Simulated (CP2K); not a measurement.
Runs of CP2K 2026.2 on HfTe2. Symmetry: P-3m1, No. 164, trigonal system. Conventional cell: a = 3.992 Å, b = 3.992 Å, c = 7.032 Å, α = 90.00°, β = 90.00°, γ = 120.00°. Hf (site symmetry -3m) has 6 Te at 2.89 Å as nearest neighbours. Around Te (site symmetry 3m) lie 3 Hf at 2.89 Å. The cell is a database's computed one.

```csv
level,cutoff of the non-local correlation (Ry),gap on the mesh (eV),pressure (GPa),largest force (eV/Å)
rev-vdW-DF2,300,none,0.2,0.33
M06-L,-,none,0.6,(b)
HLE16,-,none,-7.7,1.60
LDA,-,none,(c),(a)
PBEsol,-,none,-1.0,0.18
```

Alike in all rows: task atomic charges; potentials or basis POTENTIAL_UZH Hf GTH-PBE-q12, Te GTH-PBE-q6; TZVP-MOLOPT-PBE-GTH basis; no spin polarisation; cell as given; k mesh 8 × 8 × 4; smearing fermi-dirac 0.05 eV.

**Question.** Estimate the missing entries.

**Answer.** (a) 0.13; (b) 0.45; (c) -1.8.

Caveats: the potentials were made for another functional, which shifts forces and pressure; the basis of atomic orbitals isn't converged, which shifts pressures, moduli and gaps; the potentials were made for a functional far from this one (some runs); this functional lacks dispersion, which binds the layers, so the pressure and a relaxed spacing across them are unreliable (some runs).

A k mesh can miss the band edges, and the runs leave out spin-orbit coupling on Hf, Te.

A gap of «none» marks a metal or a gap under the smearing width.

Time and hardware: 5 timed runs behind this (inputs of 3 atoms) took 22 to 58 s of wall time each (median 27 s), on one thread of Arm Neoverse V2. Launch command: `OMP_NUM_THREADS=1 cp2k.psmp -i hfte2_charges.inp -o hfte2_charges.out`. The hosts were shared with other jobs, which can slow a run.
